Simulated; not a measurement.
Si: the effect of functional

Crystal: Si.

```
Si
1.0
    -3.30313    3.30313    1.90948
     3.30313   -3.30313    1.90948
     3.30313    3.30313   -1.90948
Si
4
Cartesian
  -2.1219 2.1219 1.9095
  2.1219 -2.1219 1.9095
  2.1219 2.1219 1.9095
  1.1812 1.1812 0.0000
```

This isn't the form of Si at room conditions, which is diamond.

The cell isn't the ideal one: volume scaled by 0.98.

Alike in all runs:

```yaml
Program: an electronic-structure code
Task: single point
Potentials_or_basis: all-electron LAPW, scalar-relativistic
Basis_error_allowed: 0.002 eV/atom
k_mesh: 8 × 8 × 8
Occupations: fermi-dirac, width 0.05 eV
Spin: no spin polarisation
```

| functional | cutoff | gap on the mesh (eV) | pressure (GPa) |
| --- | --- | --- | --- |
| LDA | 204 eV (chosen from the basis error) | 0.15 | -0.2 |
| PBEsol | 203 eV (chosen from the basis error) | 0.16 | 1.4 |
| r2SCAN | 203 eV (chosen from the basis error) | ? | ? |

Problem. What does the run with functional r2SCAN give?

Solution. gap on the mesh 0.38 eV; pressure 2.0 GPa.

A k mesh can miss the band edges.

Wall-clock times with 4 atoms in the input: LDA single point, 8.7 s on 2 threads of Arm Neoverse V2; PBEsol single point, 10 s on 2 threads of Arm Neoverse V1; r2SCAN single point, 10 s on 2 threads of Arm Neoverse V2. This isn't a like-for-like benchmark. The hosts were shared, so the times are rough. The program was a development build.
